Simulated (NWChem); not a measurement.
# BeTe (P1) in NWChem: convergence with k mesh

Aim: find how far k mesh must go before the results for BeTe settle, at PBE. This setting moves, with any that are tied to it; all else stays.

Everything below comes from runs of NWChem 7.3.0. Logs are shortened: lines on timing, memory, paths and dates and some standing lists are left out, and cuts for length are marked.

### 1 The cell of the first run

The typed cell holds 2 atoms: a = 3.917 Å, b = 3.917 Å, c = 3.917 Å, α = 60.00°, β = 60.00°, γ = 60.00°.

The cell isn't the ideal one: atoms moved at random.

### 2 With k mesh 1 × 1 × 1

File bete.nw:

```
start bete
title "BeTe converge"
memory 1800 mb
geometry units angstrom nocenter noautosym noautoz print
  system crystal
    lattice_vectors
         0.0000000000    2.7700000000    2.7700000000
         2.7700000000    0.0000000000    2.7700000000
         2.7700000000    2.7700000000    0.0000000000
  end
  Te -0.2462490000 -0.2419330000 -0.2678750000
  Be  0.0049720000 -0.0133140000  0.0019370000
end
nwpw
  simulation_cell
    ngrid 32 32 32
  end
  xc pbe96
  cutoff 40.0
  ewald_ncut 8
  ewald_rcut 3.0
  pseudopotentials
    Be library TM
    Te library TM
  end
  monkhorst-pack 1 1 1
  smear 0.0018375 fermi orbitals 5
  scf pulay alpha 0.5 iterations 5 outer_iterations 1
  loop 10 10
  tolerances 1e-08 1e-08
end
set includestress .true.
task band gradient
```

Potentials or basis: NWChem's TM library (Troullier-Martins).

Command:

```sh
> nwchem bete.nw > bete.out
```

Wall time 12 s (1 thread of AMD EPYC 9R45 (Zen 5), shared host); peak memory 0.12 GiB.

What came out:

```yaml
Free_energy: -295.7087 eV
Pressure: 59.7 GPa
Largest_force: 0.392 eV/Å
Band_gap_on_the_k_mesh: 2.10 eV, direct
```

### 3 With k mesh 2 × 2 × 2

Edit bete.nw of step 2 so:

```diff
@@ -25,3 +25,12 @@
   end
-  monkhorst-pack 1 1 1
+  brillouin_zone
+    kvector 0.0000000000 0.0000000000 0.0000000000 0.1250000000
+    kvector 0.0000000000 0.0000000000 0.5000000000 0.1250000000
+    kvector 0.0000000000 0.5000000000 0.0000000000 0.1250000000
+    kvector 0.0000000000 0.5000000000 0.5000000000 0.1250000000
+    kvector 0.5000000000 0.0000000000 0.0000000000 0.1250000000
+    kvector 0.5000000000 0.0000000000 0.5000000000 0.1250000000
+    kvector 0.5000000000 0.5000000000 0.0000000000 0.1250000000
+    kvector 0.5000000000 0.5000000000 0.5000000000 0.1250000000
+  end
   smear 0.0018375 fermi orbitals 5
```

Potentials or basis: NWChem's TM library (Troullier-Martins).

Command:

```sh
> nwchem bete.nw > bete.out
```

Run time: 54 s. Hardware: 1 thread of AMD EPYC 9R45 (Zen 5), shared host; peak memory 0.17 GiB.

What came out:

| Property | Result |
| --- | --- |
| Free energy | -309.2315 eV |
| Pressure | 9.2 GPa |
| Largest force | 0.670 eV/Å |
| Band gap on the k mesh | 0.89 eV, indirect (least direct gap 2.34 eV) |

### 4 With k mesh 3 × 3 × 3

File bete.nw:

```
start bete
title "BeTe converge"
memory 1800 mb
geometry units angstrom nocenter noautosym noautoz print
  system crystal
    lattice_vectors
         0.0000000000    2.7700000000    2.7700000000
         2.7700000000    0.0000000000    2.7700000000
         2.7700000000    2.7700000000    0.0000000000
  end
  Te -0.2462490000 -0.2419330000 -0.2678750000
  Be  0.0049720000 -0.0133140000  0.0019370000
end
nwpw
  simulation_cell
    ngrid 32 32 32
  end
  xc pbe96
  cutoff 40.0
  ewald_ncut 8
  ewald_rcut 3.0
  pseudopotentials
    Be library TM
    Te library TM
  end
  monkhorst-pack 3 3 3
  smear 0.0018375 fermi orbitals 5
  scf pulay alpha 0.5 iterations 5 outer_iterations 1
  loop 10 10
  tolerances 1e-08 1e-08
end
set includestress .true.
task band gradient
```

Command:

```sh
> nwchem bete.nw > bete.out
```

Wall time 94 s (1 thread of AMD EPYC 9R45 (Zen 5), shared host); peak memory 0.21 GiB.

What came out:

* Free energy: -310.8018 eV
* Pressure: 1.7 GPa
* Largest force: 0.619 eV/Å
* Band gap on the k mesh: 1.17 eV, indirect (least direct gap 2.42 eV)

### 5 With k mesh 4 × 4 × 4

Edit bete.nw of step 4 so:

```diff
@@ -25,3 +25,40 @@
   end
-  monkhorst-pack 3 3 3
+  brillouin_zone
+    kvector 0.0000000000 0.0000000000 0.0000000000 0.0156250000
+    kvector 0.0000000000 0.0000000000 0.2500000000 0.0312500000
+    kvector 0.0000000000 0.0000000000 0.5000000000 0.0156250000
+    kvector 0.0000000000 0.2500000000 0.0000000000 0.0312500000
+    kvector 0.0000000000 0.2500000000 0.2500000000 0.0312500000
+    kvector 0.0000000000 0.2500000000 0.5000000000 0.0312500000
+    kvector 0.0000000000 0.2500000000 -0.2500000000 0.0312500000
+    kvector 0.0000000000 0.5000000000 0.0000000000 0.0156250000
+    kvector 0.0000000000 0.5000000000 0.2500000000 0.0312500000
+    kvector 0.0000000000 0.5000000000 0.5000000000 0.0156250000
+    kvector 0.2500000000 0.0000000000 0.0000000000 0.0312500000
+    kvector 0.2500000000 0.0000000000 0.2500000000 0.0312500000
+    kvector 0.2500000000 0.0000000000 0.5000000000 0.0312500000
+    kvector 0.2500000000 0.0000000000 -0.2500000000 0.0312500000
+    kvector 0.2500000000 0.2500000000 0.0000000000 0.0312500000
+    kvector 0.2500000000 0.2500000000 0.2500000000 0.0312500000
+    kvector 0.2500000000 0.2500000000 0.5000000000 0.0312500000
+    kvector 0.2500000000 0.2500000000 -0.2500000000 0.0312500000
+    kvector 0.2500000000 0.5000000000 0.0000000000 0.0312500000
+    kvector 0.2500000000 0.5000000000 0.2500000000 0.0312500000
+    kvector 0.2500000000 0.5000000000 0.5000000000 0.0312500000
+    kvector 0.2500000000 0.5000000000 -0.2500000000 0.0312500000
+    kvector 0.2500000000 -0.2500000000 0.0000000000 0.0312500000
+    kvector 0.2500000000 -0.2500000000 0.2500000000 0.0312500000
+    kvector 0.2500000000 -0.2500000000 0.5000000000 0.0312500000
+    kvector 0.2500000000 -0.2500000000 -0.2500000000 0.0312500000
+    kvector 0.5000000000 0.0000000000 0.0000000000 0.0156250000
+    kvector 0.5000000000 0.0000000000 0.2500000000 0.0312500000
+    kvector 0.5000000000 0.0000000000 0.5000000000 0.0156250000
+    kvector 0.5000000000 0.2500000000 0.0000000000 0.0312500000
+    kvector 0.5000000000 0.2500000000 0.2500000000 0.0312500000
+    kvector 0.5000000000 0.2500000000 0.5000000000 0.0312500000
+    kvector 0.5000000000 0.2500000000 -0.2500000000 0.0312500000
+    kvector 0.5000000000 0.5000000000 0.0000000000 0.0156250000
+    kvector 0.5000000000 0.5000000000 0.2500000000 0.0312500000
+    kvector 0.5000000000 0.5000000000 0.5000000000 0.0156250000
+  end
   smear 0.0018375 fermi orbitals 5
```

Command:

```sh
> nwchem bete.nw > bete.out
```

It took 4 min on 1 thread of AMD EPYC 9R45 (Zen 5), shared host; peak memory 0.37 GiB.

Results:

```
Free energy            : -311.1056 eV
Pressure               : 0.0 GPa
Largest force          : 0.603 eV/Å
Band gap on the k mesh : 0.99 eV, indirect (least direct gap 2.45 eV)
```

### 6 With k mesh 5 × 5 × 5

File bete.nw:

```
start bete
title "BeTe converge"
memory 1800 mb
geometry units angstrom nocenter noautosym noautoz print
  system crystal
    lattice_vectors
         0.0000000000    2.7700000000    2.7700000000
         2.7700000000    0.0000000000    2.7700000000
         2.7700000000    2.7700000000    0.0000000000
  end
  Te -0.2462490000 -0.2419330000 -0.2678750000
  Be  0.0049720000 -0.0133140000  0.0019370000
end
nwpw
  simulation_cell
    ngrid 32 32 32
  end
  xc pbe96
  cutoff 40.0
  ewald_ncut 8
  ewald_rcut 3.0
  pseudopotentials
    Be library TM
    Te library TM
  end
  monkhorst-pack 5 5 5
  smear 0.0018375 fermi orbitals 5
  scf pulay alpha 0.5 iterations 5 outer_iterations 1
  loop 10 10
  tolerances 1e-08 1e-08
end
set includestress .true.
task band gradient
```

Potentials or basis: NWChem's TM library (Troullier-Martins).

Command:

```sh
> nwchem bete.nw > bete.out
```

bete.out:

```text
Northwest Computational Chemistry Package (NWChem) 7.3.0
             --------------------------------------------------------

                                NWChem Input Module
                                -------------------

                                   BeTe converge
                                   -------------

                             Geometry "geometry" -> ""
                             -------------------------

 Output coordinates in angstroms (scale by  1.889725989 to convert to a.u.)

  No.       Tag          Charge          X              Y              Z
 ---- ---------------- ---------- -------------- -------------- --------------
    1 Te                  52.0000     4.12783184     4.11587652     4.18773586
    2 Be                   4.0000     2.73848571     0.01913793     2.74689266

      Lattice Parameters
      ------------------

      lattice vectors in angstroms (scale by  1.889725989 to convert to a.u.)

      a1=<   0.000   2.770   2.770 >
      a2=<   2.770   0.000   2.770 >
      a3=<   2.770   2.770   0.000 >
      a=       3.917 b=      3.917 c=       3.917
      alpha=  60.000 beta=  60.000 gamma=  60.000
      omega=    42.5

      reciprocal lattice vectors in a.u.

      b1=<  -0.600   0.600   0.600 >
      b2=<   0.600  -0.600   0.600 >
      b3=<   0.600   0.600  -0.600 >

      Atomic Mass
      -----------

      Te               129.906700
      Be                 9.012180

          **********************************************************
[... 12 lines left out ...]
          **********************************************************
          ================ input data ========================
 Generating 1d pseudopotential for Te

 Generated formatted_filename: ./Te.cpp
 Generating 1d pseudopotential for Be

 Generated formatted_filename: ./Be.cpp
 random planewave guess, initial psi:bete.movecs
-   spin, nalpha, nbeta: 1    9    0

 input psi filename:./bete.movecs

 options:
      boundary conditions  = periodic    (version3)
      electron spin        = restricted
      exchange-correlation = PBE96 (White and Bird) parameterization

 elements involved in the cluster:
      1: Te  core charge: 6.0  lmax=1
             comment    : Troullier-Martins pseudopotential
             pseudpotential type            :   0
             highest angular component      :   1
             local potential used           :   0
             number of non-local projections:   3
             semicore corrections included  :  1.650 (radius)  3.990 (charge)
             cutoff =   2.088   2.279
      2: Be  core charge: 2.0  lmax=1
             comment    : Troullier-Martins pseudopotential
             pseudpotential type            :   0
             highest angular component      :   1
             local potential used           :   1
             number of non-local projections:   1
             semicore corrections included  :  1.030 (radius)  0.281 (charge)
             cutoff =   2.284   2.284

 total charge:  -0.000

 atomic composition:
     Te  :  1     Be  :  1

 number of electrons: spin up=    4.00  spin down=    4.00 (Fourier space)
 number of orbitals:  spin up=       9  spin down=       9 (Fourier space)

 supercell:
      lattice:    a1=<   0.000   5.235   5.235 >
                  a2=<   5.235   0.000   5.235 >
                  a3=<   5.235   5.235   0.000 >
      reciprocal: b1=<  -0.600   0.600   0.600 >
                  b2=<   0.600  -0.600   0.600 >
                  b3=<   0.600   0.600  -0.600 >
      lattice:    a=       7.403 b=      7.403 c=       7.403
                  alpha=  60.000 beta=  60.000 gamma=  60.000
                  omega=       286.9

      Ewald summation: cut radius=    3.00  and  8
                       Madelung Wigner-Seitz=    1.79174723 (alpha=    2.88828212 rs= 4.09127872)

 brillouin zone:
      number of zone points:    63 (reduced from 63 zone points without symmetry)
      weight=   0.016  ks=<   0.400   0.400   0.400 >, k=<   0.240   0.240   0.240>
      weight=   0.016  ks=<   0.200   0.400   0.400 >, k=<   0.360   0.120   0.120>
      weight=   0.016  ks=<  -0.000   0.400   0.400 >, k=<   0.480   0.000   0.000>
      weight=   0.016  ks=<  -0.200   0.400   0.400 >, k=<   0.600  -0.120  -0.120>
      [... further points ...]

 computational grids:
      density     cutoff= 80.000  fft=  32x  32x  32(     9841 waves     9841 per task)
      wavefnc   1 cutoff= 40.000  fft=  32x  32x  32(     3477 waves     3477 per task)
      wavefnc   2 cutoff= 40.000  fft=  32x  32x  32(     3466 waves     3466 per task)
      wavefnc   3 cutoff= 40.000  fft=  32x  32x  32(     3447 waves     3447 per task)
      [... further points ...]

[... 8 lines left out ...]
      scf algorithm        = Johnson-Pulay mixing (15 histories)
      scf mixing type      = density
      scf mixing parameter = 0.5000
      Kerker damping       = 0.0000

[... 8 lines left out ...]
    iter.           Energy         DeltaE       DeltaRho        DeltaV
    ---------------------------------------------------------------------
       1   -0.1009586709E+02   -0.37999E+01    0.40389E-01    0.40389E-01
       2   -0.1109181298E+02   -0.99595E+00    0.25455E-01    0.10063E-01
       3   -0.1137419175E+02   -0.28238E+00    0.17959E-02    0.11666E-02
       4   -0.1142296123E+02   -0.48769E-01    0.48833E-03    0.21086E-03
       5   -0.1143192696E+02   -0.89657E-02    0.15015E-03    0.46257E-04
       6   -0.1143480949E+02   -0.28825E-02    0.35728E-05    0.63868E-05
[... 13 lines left out ...]
      20   -0.1143574590E+02   -0.12977E-07    0.10593E-10    0.13720E-10
      21   -0.1143574591E+02   -0.80998E-08    0.12237E-11    0.88468E-11
    - Writing fractional density.
      Filename:./bete.rho
  *** tolerance ok.    iteration terminated.

          =============  summary of results  =================

 number of electrons: spin up=    4.00000  down=    4.00000 (real space)

 total     energy    :  -0.1143574591E+02 (   -0.57179E+01/ion)
 total orbital energy:   0.2176710839E+00
 hartree   energy    :   0.6297867954E+00
 exc-corr  energy    :  -0.4774354184E+01
 ion-ion   energy    :  -0.9676051002E+01 (   -0.48380E+01/ion)
 smearing  energy    :  -0.2249111499E-07

 K.S. kinetic energy :   0.3121787163E+01
 K.S. V_l  energy    :  -0.1085674370E+01
 K.S. V_nl energy    :   0.3487621197E+00
 K.S. V_Hart energy  :   0.1259573591E+01
 K.S. V_xc energy    :  -0.3426768384E+01
 K.S. V_so energy    :   0.0000000000E+00
 Virial Coefficient  :  -0.9302706725E+00

 Fermi energy =     0.2397284E+00 (   6.523eV)

 Brillouin zone point:      1
    weight=  0.016000
    k     =<   0.400   0.400   0.400> . <b1,b2,b3>
          =<   0.240   0.240   0.240>

 orbital energies:
     0.3580000E+00 (   9.742eV) occ=0.000
     0.3396210E+00 (   9.242eV) occ=0.000
     0.3081145E+00 (   8.384eV) occ=0.000
     0.1795140E+00 (   4.885eV) occ=1.000
     0.1645930E+00 (   4.479eV) occ=1.000
     0.1700895E-01 (   0.463eV) occ=1.000
    -0.2038149E+00 (  -5.546eV) occ=1.000

 Brillouin zone point:      2
    weight=  0.016000
    k     =<   0.200   0.400   0.400> . <b1,b2,b3>
          =<   0.360   0.120   0.120>

 orbital energies:
     0.4083437E+00 (  11.112eV) occ=0.000
     0.3796920E+00 (  10.332eV) occ=0.000
     0.2985435E+00 (   8.124eV) occ=0.000
     0.1444408E+00 (   3.930eV) occ=1.000
     0.1260460E+00 (   3.430eV) occ=1.000
     0.4845097E-01 (   1.318eV) occ=1.000
    -0.2034110E+00 (  -5.535eV) occ=1.000

 Brillouin zone point:      3
    weight=  0.016000
    k     =<  -0.000   0.400   0.400> . <b1,b2,b3>
          =<   0.480   0.000   0.000>

 orbital energies:
     0.5172753E+00 (  14.076eV) occ=0.000
     0.2869718E+00 (   7.809eV) occ=0.000
     0.2609107E+00 (   7.100eV) occ=0.000
     0.1184351E+00 (   3.223eV) occ=1.000
     0.1173045E+00 (   3.192eV) occ=1.000
     0.3530519E-01 (   0.961eV) occ=1.000
    -0.1872289E+00 (  -5.095eV) occ=1.000

 Brillouin zone point:      4
    weight=  0.016000
    k     =<  -0.200   0.400   0.400> . <b1,b2,b3>
          =<   0.600  -0.120  -0.120>

 orbital energies:
     0.5146973E+00 (  14.006eV) occ=0.000
     0.3461642E+00 (   9.420eV) occ=0.000
     0.2760086E+00 (   7.511eV) occ=0.000
     0.1224987E+00 (   3.333eV) occ=1.000
     0.7143507E-01 (   1.944eV) occ=1.000
     0.2668647E-01 (   0.726eV) occ=1.000
    -0.1766496E+00 (  -4.807eV) occ=1.000

 [... further points or orbitals ...]
 Total BAND energy   :  -0.1143574591E+02

 Total PSPW energy (charge correction - E + 0.5*q**2*mandelung/rs) :  -0.1143574591E+02

========================
= Gradient calculation =
========================

Translation force removed: (    0.00065    0.00728   -0.00697)

          =============  Ion Gradients =================
 Ion Forces:
        1 Te   (    0.00010    0.00109   -0.00104 )
        2 Be   (   -0.00139   -0.01566    0.01498 )
        C.O.M. (    0.00000   -0.00000   -0.00000 )
          ===============================================
          |F|       =   0.217684E-01
          |F|/nion  =   0.108842E-01
          max|Fatom|=   0.217162E-01 (   1.117eV/Angstrom)

 Generated formatted_stress_filename: ./Te.cpp2

 Generated formatted_stress_filename: ./Be.cpp2

======================
= Stress calculation =
======================

          ============= total gradient ==============
      S =  (   -0.00039    0.00226   -0.00140 )
           (    0.00151   -0.00129   -0.00050 )
           (   -0.00032    0.00132    0.00055 )
          ===================================================
          |S|      = 0.36843E-02

       dE/da     =     0.00084
       dE/db     =     0.00253
       dE/dc     =    -0.00134
       dE/dalpha =     0.00160
       dE/dbeta  =    -0.00655
       dE/dgamma =     0.01008

 output psi filename:./bete.movecs
```

Run time: 6.8 min. Hardware: 1 thread of AMD EPYC 9R45 (Zen 5), shared host; peak memory 0.57 GiB.

What came out:

```
Free energy            : -311.1825 eV
Pressure               : -0.5 GPa
Largest force          : 0.597 eV/Å
Band gap on the k mesh : 1.05 eV, indirect (least direct gap 2.45 eV)
```

### 7 With k mesh 6 × 6 × 6

File bete.nw:

```
start bete
title "BeTe converge"
memory 1800 mb
geometry units angstrom nocenter noautosym noautoz print
  system crystal
    lattice_vectors
         0.0000000000    2.7700000000    2.7700000000
         2.7700000000    0.0000000000    2.7700000000
         2.7700000000    2.7700000000    0.0000000000
  end
  Te -0.2462490000 -0.2419330000 -0.2678750000
  Be  0.0049720000 -0.0133140000  0.0019370000
end
nwpw
  simulation_cell
    ngrid 32 32 32
  end
  xc pbe96
  cutoff 40.0
  ewald_ncut 8
  ewald_rcut 3.0
  pseudopotentials
    Be library TM
    Te library TM
  end
  brillouin_zone
    kvector 0.0000000000 0.0000000000 0.0000000000 0.0046296296
    kvector 0.0000000000 0.0000000000 0.1666666667 0.0092592593
    kvector 0.0000000000 0.0000000000 0.3333333333 0.0092592593
    kvector 0.0000000000 0.0000000000 0.5000000000 0.0046296296
    kvector 0.0000000000 0.1666666667 0.0000000000 0.0092592593
    kvector 0.0000000000 0.1666666667 0.1666666667 0.0092592593
[... 104 lines left out ...]
    kvector 0.5000000000 0.5000000000 0.3333333333 0.0092592593
    kvector 0.5000000000 0.5000000000 0.5000000000 0.0046296296
  end
  smear 0.0018375 fermi orbitals 5
  scf pulay alpha 0.5 iterations 5 outer_iterations 1
  loop 10 10
  tolerances 1e-08 1e-08
end
set includestress .true.
task band gradient
```

Command:

```sh
> nwchem bete.nw > bete.out
```

Run time: 9.5 min. Hardware: 1 thread of AMD EPYC 9R45 (Zen 5), shared host; peak memory 0.86 GiB.

The program failed during the run.

### 8 The series at a glance

| k mesh | energy less the tightest run, at zero smearing (meV/atom) | pressure (GPa) | largest force (eV/Å) | gap on the mesh (eV) | SCF cycles | CPU time (s) | peak memory (GiB) |
| --- | --- | --- | --- | --- | --- | --- | --- |
| 1 × 1 × 1 | 7736.92 | 59.71 | 0.392 | 2.096 | 33 | 12 | 0.12 |
| 2 × 2 × 2 | 975.49 | 9.22 | 0.670 | 0.892 | 26 | 54 | 0.17 |
| 3 × 3 × 3 | 190.35 | 1.72 | 0.619 | 1.167 | 24 | 93 | 0.21 |
| 4 × 4 × 4 | 38.46 | 0.00 | 0.603 | 0.989 | 22 | 230 | 0.37 |
| 5 × 5 × 5 | 0.00 | -0.51 | 0.597 | 1.048 | 21 | 410 | 0.57 |
| 6 × 6 × 6 | crashed | - | - | - | - | - | - |

Not settled before the last step: the energy (to 1 meV/atom), the pressure (to 0.1 GPa), the largest force (to 0.005 eV/Å), the gap on the mesh (to 0.01 eV). Meshes of other sizes hit other points, so gaps and Fermi surfaces needn't settle smoothly. The tightest run that finished is the yardstick and may itself not be fully converged.

Caveats: potentials of this library can shift pressures by several GPa and gaps by up to half an eV, enough to turn an indirect gap into a direct one; spin-orbit coupling is left out, which moves the levels of the heavy elements; an odd mesh through Γ misses points on the zone boundary, where band edges often lie.
